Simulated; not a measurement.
## SiO2 with arsenic replacing Si: Gradients around a point defect

Defect: arsenic replacing Si, cell charge +1, 54 atoms; a supercell of SiO2 (quartz type, P3_121) built from a structure deposited in the COD, with the ions relaxed around the defect (PBE).

```
As Si O
1.0
     7.16250    4.13527    0.00000
    -7.16250    4.13527    0.00000
     0.00000    0.00000   10.60920
As Si O
1 17 36
Direct
  0.15241 0.84759 0.41667
  0.15129 0.84871 0.91667
  0.48393 0.51607 0.41667
  0.48451 0.51549 0.91667
  0.81825 0.18175 0.41667
  0.81762 0.18238 0.91667
  0.15059 0.30179 0.08097
  0.15123 0.30306 0.58394
  0.48472 0.96777 0.08183
  0.49374 0.97524 0.58654
  0.81709 0.63766 0.08258
  0.81253 0.63037 0.58879
  0.36963 0.18747 0.24454
  0.36234 0.18291 0.75076
  0.69694 0.84877 0.24939
  0.69821 0.84941 0.75236
  0.02476 0.50626 0.24680
  0.03223 0.51528 0.75150
  0.23220 0.06852 0.36753
  0.23118 0.06049 0.86716
  0.56524 0.72756 0.36705
  0.56517 0.72765 0.86800
  0.89892 0.39531 0.36786
  0.89746 0.39395 0.86687
  0.23122 0.17059 0.13193
  0.23104 0.16992 0.63197
  0.56471 0.83688 0.13264
  0.56749 0.83895 0.63378
  0.89583 0.50430 0.13260
  0.90264 0.50652 0.63190
  0.27227 0.83757 0.03388
  0.27429 0.83095 0.53947
  0.60505 0.50486 0.03440
  0.60568 0.50347 0.53320
  0.93843 0.17072 0.03372
  0.93925 0.17188 0.53373
  0.49653 0.39432 0.30013
  0.49514 0.39495 0.79893
  0.82812 0.06075 0.29960
  0.82928 0.06157 0.79962
  0.16905 0.72571 0.29387
  0.16243 0.72773 0.79945
  0.49348 0.09736 0.20144
  0.49570 0.10417 0.70074
  0.83008 0.76896 0.20136
  0.82941 0.76878 0.70141
  0.16105 0.43251 0.19956
  0.16312 0.43529 0.70070
  0.27244 0.43476 0.46628
  0.27235 0.43483 0.96534
  0.60469 0.10108 0.46548
  0.60605 0.10254 0.96646
  0.93148 0.76780 0.46580
  0.93951 0.76882 0.96618
```

Atoms are numbered from 1 in the order listed; like atoms form one site, named after its first atom.

The defect sits at fractional position (0.1524, 0.8476, 0.4167).

Method: Kohn–Sham DFT, PBE, plane waves and PAW (field gradients read without the response of the frozen cores, which leaves them typically 4 to 6 % off), scalar-relativistic, 420 eV cutoff, Γ-centred 3×3×2 k-points, Fermi–Dirac smearing 0.01 eV, cell charge +1.

C_Q = eQV_zz/h, which is 24.18 MHz for Q = 1 b and V_zz = 10²¹ V/m²; η = (V_xx − V_yy)/V_zz.

Moments used: Q(75As) = 311.0 mb; Q(17O) = -25.58 mb. A dash for C_Q marks nuclei without such a moment.

Question: List the sites by distance from the defect with their parameters.

Answer: The run is not spin-polarised.

```csv
site,atoms alike,distance (Å),to the next image (Å),V_zz (10²¹ V/m²),η,C_Q (MHz)
As,1,0.00,8.27,1.31,0.77,9.84
O19,2,1.69,6.82,14.97,0.37,-9.26
O32,2,1.69,7.31,14.57,0.43,-9.01
Si10,2,3.06,6.31,2.66,0.06,–
Si12,2,3.07,6.30,3.20,0.31,–
O23,2,3.29,5.56,8.94,0.42,-5.53
O22,2,6.24,6.53,8.93,0.37,-5.52
Si6,1,7.13,7.13,-0.61,0.31,–
```

The nearest sites are listed, then the nearest (where missing) and the farthest of each element: 8 of 30 sites, with |V_zz| up to 9.20 on the others.

In the pure host the sites of O and Si aren't cubic and carry a gradient already, which isn't given here, so their values aren't the defect's effect alone.

The impurity has 4 O at 1.69 Å.

The defect repeats with the cell of 54 atoms, so it feels its images. O22 and Si6 lie about as near to a second image as to the first, so V_zz and η there (zeros too) aren't those beside a lone defect. The relaxation keeps the site symmetry 2 of the start, so the impurity can move only along its axis; a start off the site could end lower. A uniform background compensates the cell's charge. The cell keeps the host's lattice, and with the defect in it the PBE pressure is 7 GPa (in a charged cell this depends on the convention for the mean potential).

Time and hardware: the run behind this (54 atoms in its input) took 2.7 min of wall time on 4 threads of Intel Xeon Platinum 8488C (Sapphire Rapids), with a peak memory of 3.2 GiB. Command: `dft run input.yaml --threads 4 --pin off --max-ram 8192MiB --backend cpu --events-out ev --progress --plain --runs-dir out`. The machine was shared, and the program was a development build.
